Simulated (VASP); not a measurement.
HfS2: band structure with HSE06

HfS2:

```
Hf S
1.0
     3.63966    0.00000    0.00000
    -1.81983    3.15204    0.00000
     0.00000    0.00000    6.05556
Hf S
1 2
Cartesian
  0.0000 0.0000 0.0000
  0.0000 2.1014 1.4294
  1.8198 1.0507 4.6262
```

The cell is a database's computed one.

```yaml
Program: VASP 6.6.1
Task: band structure
Functional: HSE06
Potentials_or_basis: VASP PAW PBE potentials, release 64 (Hf_pv, S)
Cutoff: 520 eV
k_mesh: 4 × 4 × 3
Occupations: fermi-dirac, width 0.05 eV
Spin: no spin polarisation
Grid_for_exact_exchange_PRECFOCK: Fast
Screening_parameter: 0.2 1/A
Further_INCAR_settings: ALGO = Normal; EDIFF = 1e-06
```

```
Pressure                : 0.0 GPa
Largest force           : 0.108 eV/Å
Band gap on the k mesh  : 2.10 eV, indirect (least direct gap 2.98 eV)
Band gap along the path : 2.02 eV, indirect (least direct gap 2.90 eV)
```

Forces on the atoms (eV/Å):
```
Hf   0.000  0.000  0.000
S    0.000  0.000 -0.108
S    0.000  0.000  0.108
```

Stress tensor (GPa, compression positive):
```
-0.06  0.00  0.00
 0.00 -0.06  0.00
 0.00  0.00  0.15
```

Levels at the corners of the path, in eV from the valence-band top:
| point | band 7 | band 8 | band 9 | band 10 | band 11 | band 12 | band 13 | band 14 | band 15 |
| --- | --- | --- | --- | --- | --- | --- | --- | --- | --- |
| Γ | -3.05 | -3.05 | -0.05 | -0.04 | -0.04 | 2.96 | 2.96 | 3.72 | 6.63 |
| M | -3.20 | -2.70 | -2.59 | -1.93 | -1.39 | 2.16 | 5.18 | 5.19 | 7.55 |
| M | -3.20 | -2.70 | -2.59 | -1.93 | -1.39 | 2.16 | 5.18 | 5.19 | 7.59 |
| K | -3.79 | -3.79 | -2.24 | -2.24 | -1.84 | 3.59 | 4.81 | 4.81 | 6.79 |
| K | -3.79 | -3.79 | -2.24 | -2.24 | -1.84 | 3.59 | 4.81 | 4.81 | 6.79 |
| Γ | -3.05 | -3.05 | -0.05 | -0.04 | -0.04 | 2.96 | 2.96 | 3.72 | 6.64 |
| Γ | -3.05 | -3.05 | -0.05 | -0.04 | -0.04 | 2.96 | 2.96 | 3.72 | 6.63 |
| A | -3.02 | -3.02 | -1.70 | -0.13 | -0.13 | 2.93 | 2.93 | 3.99 | 7.04 |
| A | -3.02 | -3.02 | -1.70 | -0.13 | -0.13 | 2.93 | 2.93 | 3.99 | 7.09 |
| L | -3.69 | -2.82 | -2.49 | -1.21 | -1.02 | 2.02 | 5.17 | 5.24 | 6.84 |
| L | -3.69 | -2.82 | -2.49 | -1.21 | -1.02 | 2.02 | 5.17 | 5.24 | 6.84 |
| H | -3.96 | -3.96 | -2.26 | -1.94 | -1.94 | 3.79 | 4.51 | 4.51 | 7.31 |
| H | -3.96 | -3.96 | -2.26 | -1.94 | -1.94 | 3.79 | 4.51 | 4.51 | 7.31 |
| A | -3.02 | -3.02 | -1.70 | -0.13 | -0.13 | 2.93 | 2.93 | 3.99 | 7.00 |
| L | -3.69 | -2.82 | -2.49 | -1.21 | -1.02 | 2.02 | 5.17 | 5.24 | 6.84 |
| M | -3.20 | -2.70 | -2.59 | -1.93 | -1.39 | 2.16 | 5.18 | 5.19 | 7.59 |
| K | -3.79 | -3.79 | -2.24 | -2.24 | -1.84 | 3.59 | 4.81 | 4.81 | 6.79 |
| H | -3.96 | -3.96 | -2.26 | -1.94 | -1.94 | 3.79 | 4.51 | 4.51 | 7.31 |

Wall time 29 min on 1 thread of Intel(R) Xeon(R) Platinum 8259CL CPU @ 2.50GHz (Skylake/Cascade Lake), with other jobs on the host, peak memory 0.32 GiB.

Caveat: the k mesh is coarse (spacing up to 0.50 Å⁻¹), so the values aren't converged, least of all with exact exchange; the PAW data sets were made with another functional, which shifts forces and pressure a little; spin-orbit coupling is left out, which moves the levels of the heavy elements; the mesh misses the band edges, which the band path finds closer together; this functional lacks dispersion, which binds the layers, so the pressure and a relaxed spacing across them are unreliable.
